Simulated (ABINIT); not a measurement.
Write the native input for ABINIT 10.8.3 (patched build) that does the following.

```yaml
Task: band structure
Functional: PBE
Potentials_or_basis: JTH PAW PBE v2.0
Cutoff: 544 eV
k_mesh: 8 × 8 × 5
Occupations: fermi-dirac, width 0.05 eV
Spin: spin-orbit coupling, no magnetisation
Fine-grid_cutoff: 1088.46 eV
```

The system is HfS2.

```
Hf S
1.0
     3.63966    0.00000    0.00000
    -1.81983    3.15204    0.00000
     0.00000    0.00000    6.05556
Hf S
1 2
Direct
  0.00000 0.00000 0.00000
  0.33333 0.66667 0.23605
  0.66667 0.33333 0.76395
```

The cell is a database's computed one.

The input as run:

run.abi

```
# Datasets: ground state, then fixed potential
ndtset 2

# Pseudopotentials
pp_dirpath "./"
pseudos "Hf.GGA_PBE-JTH.xml, S.GGA_PBE-JTH.xml"

# Structure
acell 3*1.0
rprim
     6.8779684858     0.0000000000     0.0000000000
    -3.4389842429     5.9564954351     0.0000000000
     0.0000000000     0.0000000000    11.4433545989
ntypat 2
znucl 72 16
natom 3
typat 1 2 2
xcart
     0.0000000000     0.0000000000     0.0000000000
    -0.0000000003     3.9709969569     2.7011803942
     3.4389842432     1.9854984782     8.7421742047

# Plane-wave basis
ecut 544.227725 eV
pawecutdg 40.0
pawxcdev 0

# Exchange and correlation
ixc 11

# Bands and occupations
occopt 3
tsmear 0.05 eV

# Spin
nspinor 2
nspden 1
pawspnorb 1

# SCF cycle
nstep 100

# Output
iomode 3
prtwf 0
prteig 0
prtebands 0
enunit 1
prtden1 1
prtvha1 1
prtvclmb1 1
prtpot1 1

# Dataset 1
kptopt1 4
ngkpt1 8 8 5
nshiftk1 1
shiftk1 0.0 0.0 0.0
nband1 32
tolvrs1 1.0e-9

# Dataset 2: bands along G-M-K-G-A-L-H-A
iscf2 -2
getden2 1
nband2 44
nbdbuf2 8
tolwfr2 1.0e-11
kptopt2 -7
ndivsm2 6
prteig2 1
kptbounds2
     0.0000000000     0.0000000000     0.0000000000
     0.5000000000     0.0000000000     0.0000000000
     0.3333333333     0.3333333333     0.0000000000
     0.0000000000     0.0000000000     0.0000000000
     0.0000000000     0.0000000000     0.5000000000
     0.5000000000     0.0000000000     0.5000000000
     0.3333333333     0.3333333333     0.5000000000
     0.0000000000     0.0000000000     0.5000000000
```

Potentials or basis: JTH PAW PBE v2.0.

Command:

```sh
$ abinit run.abi > log 2>&1
```

Results of the run:

| Property | Result |
| --- | --- |
| Pressure | 1.5 GPa |
| Largest force | 0.165 eV/Å |
| Band gap on the k mesh | 1.17 eV, indirect (least direct gap 1.91 eV) |
| Band gap along the path | 1.15 eV, indirect (least direct gap 1.95 eV) |
| Valence electrons inside the program's atomic spheres | Hf 9.40; S 3.61 |

Caveat: this functional lacks dispersion, which binds the layers, so the pressure and a relaxed spacing across them are unreliable.

It took 9 min on 1 thread of Arm Neoverse V2 (shared host), peak memory 0.3 GiB.
